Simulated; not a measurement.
# Collinear states of Mo2N

Computed with DFT r2SCAN, scalar-relativistic, plane waves, PAW.

```
Mo N
1.0
    -2.10000    2.10000    4.00000
     2.10000   -2.10000    4.00000
     2.10000    2.10000   -4.00000
Mo N
4 2
Direct
  0.25800 0.25800 0.00000
  0.00800 0.50800 0.50000
  0.49200 0.99200 0.50000
  0.74200 0.74200 0.00000
  0.00000 0.00000 0.00000
  0.75000 0.25000 0.50000
```

| Quantity | Value |
| --- | --- |
| plane-wave cutoff | 500 eV |
| Γ-centred k-mesh | 12×12×12 |
| occupation rule | Gaussian smearing, 0.1 eV |
| list of starting moments (μB, in atom order) | 2.5 2.5 2.5 2.5 0 0 |
| check for lower electronic states after the SCF | off |

All runs keep this geometry, which isn't relaxed for the lowest state (largest force there 0.542 eV/Å, pressure 7.7 GPa); relaxing each order can shift differences of a few meV. Site moments are spin moments in atom-centred spheres that scale with the neighbour distance. The states are those that the runs reached from these starts; a lower one can exist. No antiferromagnetic start is among these.

```
                          start ends energy above lowest (meV/atom) site moments (μB) gap on mesh (eV) P (GPa)
                        no spin non-magnetic                            0.00     none over 0.05             metal      7.7
large parallel starting moments non-magnetic                            0.00     none over 0.05             metal      7.7
```

Cost: 2 runs of about 7.5 core-minutes in all, on Arm Neoverse V1 (shared hosts).